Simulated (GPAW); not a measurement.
Crystal: C.

```xyz
8
Lattice="2.5221 0.0000 0.0000 -1.2611 2.1842 0.0000 0.0000 0.0000 8.2371" Properties=species:S:1:pos:R:3 pbc="T T T"
C     1.2611    0.7281    6.9501
C     0.0000    1.4561    2.8315
C     0.0000    1.4561    1.2870
C     1.2611    0.7281    5.4056
C     0.0000    0.0000    7.4649
C     0.0000    0.0000    3.3463
C     0.0000    0.0000    0.7722
C     0.0000    0.0000    4.8908
```

This is a hexagonal form of diamond, not graphite.

| Property | Result |
| --- | --- |
| Program | GPAW 26.7.0 |
| Task | relaxation of cell and atoms |
| Functional | PBE |
| Potentials or basis | GPAW PAW data sets (gpaw-data 1.2.1) |
| Cutoff | 800 eV |
| Basis | pw |
| k mesh | 7 × 7 × 2 |
| Occupations | fermi-dirac, width 0.05 eV |
| Spin | no spin polarisation |

At the start: pressure 1.9 GPa; volume 5.67 Å³/atom.

Problem. How do energy, volume and symmetry change on relaxing?

Solution. Over 7 steps the energy falls by 2.6 meV/atom and the volume is 5.70 Å³/atom (+0.5 %); space group P6_3/mmc (No. 194, to 0.05 Å).

The path:
| step | energy change (eV) | largest force (eV/Å) | pressure (GPa) | volume (Å³) |
| --- | --- | --- | --- | --- |
| 1 | 0.0000 | 0.3275 | 1.91 | 45.38 |
| 2 | -0.0095 | 0.0898 | 1.71 | 45.39 |
| 3 | -0.0126 | 0.0394 | 1.47 | 45.42 |
| 4 | -0.0150 | 0.0945 | 1.14 | 45.45 |
| 5 | -0.0192 | 0.1184 | 0.36 | 45.53 |
| 6 | -0.0206 | 0.0647 | -0.08 | 45.57 |
| 7 | -0.0211 | 0.0132 | -0.16 | 45.58 |

Final structure:
```yaml
crystal:
  lattice:
    - [2.51770, 0.00000, 0.00000]
    - [-1.25885, 2.18040, 0.00000]
    - [0.00000, 0.00000, 8.30325]
  atoms:
    - { symbol: C, position: [0.66667, 0.33333, 0.84451] }
    - { symbol: C, position: [0.33333, 0.66667, 0.34451] }
    - { symbol: C, position: [0.33333, 0.66667, 0.15549] }
    - { symbol: C, position: [0.66667, 0.33333, 0.65549] }
    - { symbol: C, position: [0.00000, 0.00000, 0.90706] }
    - { symbol: C, position: [0.00000, 0.00000, 0.40706] }
    - { symbol: C, position: [0.00000, 0.00000, 0.09294] }
    - { symbol: C, position: [0.00000, 0.00000, 0.59294] }
```

Caveat: the k mesh is coarse; the real-space grid changes only in steps as the cell moves.

Timing: the PBE cell relaxation behind this (8 atoms in its input) took 3.1 min (wall time) on one thread of Arm Neoverse V1. The host was shared with other jobs.
